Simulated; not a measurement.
Wanted: the native input for a run.

```
Task                : density of states
Functional          : PBEsol
Potentials or basis : built-in PAW
Cutoff              : 420 eV (not typed: the program's choice for these potentials)
k mesh              : 8 × 8 × 6
Occupations         : fermi-dirac, width 0.05 eV
Spin                : no spin polarisation
```

Crystal: CuO (Tenorite).

```
Cu O
1.0
     2.34185   -1.71130    0.00000
     2.34185    1.71130    0.00000
    -0.85003    0.00000    5.05787
Cu O
2 2
Cartesian
  0.7459 -0.8557 2.5289
  1.1709 0.8557 0.0000
  1.7043 0.2793 3.7934
  2.1293 -0.2793 1.2645
```

One way to write it, as run:

input.yaml

```yaml
crystal:
  lattice:
    - [2.34185, -1.7113, 0.0]
    - [2.34185, 1.7113, 0.0]
    - [-0.8500274268, 0.0, 5.0578693947]
  atoms:
    - { symbol: Cu, position: [0.5, 0.0, 0.5] }
    - { symbol: Cu, position: [0.0, 0.5, 0.0] }
    - { symbol: O, position: [0.4184, 0.5816, 0.75] }
    - { symbol: O, position: [0.5816, 0.4184, 0.25] }
hamiltonian:
  xc: pbesol
  pseudopotentials: { kind: paw }
kpoints:
  mp_grid: { grid: [8, 8, 6] }
scf:
  occupations: { method: fermi_dirac, width: 0.05 }
  n_extra_bands: 10
output:
  forces: true
  stress: true
  eigenvalues: true
  dos: { projected: false, de: 0.05, nscf_kmesh: { grid: [12, 12, 9] } }
```

Potentials or basis: built-in PAW.

Run with:

```console
$ dft run input.yaml --threads 2 --pin off --max-ram 5632MiB --backend cpu --events-out ev --progress --plain --runs-dir out
```

It gave:

```
Pressure                             : -2.7 GPa
Largest force                        : 0.366 eV/Å
Band gap on the k mesh               : none (metal or under the smearing width)
Density of states at the Fermi level : 2.19 states/eV per cell
```

Caveat: the pressure holds a Pulay correction of +0.8 GPa for the finite cutoff; the run has no spin polarisation; semilocal functionals often make such compounds metallic where correlation or magnetic order opens a gap, which also shifts bond lengths; the PAW data sets come from PBE, with cores solved anew for the run's functional, which leaves a small shift of forces and pressure.

Wall time 5.2 s on 2 threads of Intel(R) Xeon(R) 6975P-C (Granite Rapids) (shared host), peak memory 0.53 GiB.
